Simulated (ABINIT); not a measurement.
The system is Li2O.

```
O Li
1.0
     0.00000    2.32685    2.32685
     2.32685    0.00000    2.32685
     2.32685    2.32685    0.00000
O Li
1 2
Direct
  0.00000 0.00000 0.00000
  0.25000 0.25000 0.25000
  0.75000 0.75000 0.75000
```

The cell comes from a database or a generator and needn't be the stable form of this composition.

Base run:

| Quantity | Value |
| --- | --- |
| Program | ABINIT 10.8.3 (patched build) |
| Functional | SOGGA |
| Potentials or basis | JTH PAW PBE v2.0 |
| Cutoff | 626 eV |
| k mesh | 10 × 10 × 10 |
| Occupations | fermi-dirac, width 0.05 eV |
| Spin | no spin polarisation |

Its results: band gap on the k mesh 4.67 eV, indirect (least direct gap 4.87 eV); pressure -4.2 GPa.

Q: After a change of settings the same cell gave: band gap on the k mesh 5.06 eV, indirect (least direct gap 5.18 eV); pressure 1.7 GPa. Which change was it?
A. functional from SOGGA to RPBE
B. functional from SOGGA to AM05
C. functional from SOGGA to rPW86PBE
D. functional from SOGGA to PW91

A: A.

RPBE binds less tightly than SOGGA, so the same cell stands under more pressure.

Caveats: the PAW data sets were made with another functional, which shifts forces and pressure a little.

Runs at the PBE level aren't shown here.

Run times: 8 timed runs behind this (inputs of 3 atoms) took 15 to 76 s of wall time each (median 43 s), on one thread of Arm Neoverse V1. For example: RPBE band structure, 36 s; AM05 band structure, 41 s; PW91 band structure, 41 s; SOGGA band structure, 45 s; rPW86PBE band structure, 54 s. Each time covers all that its run computed. The hosts were shared with other jobs.
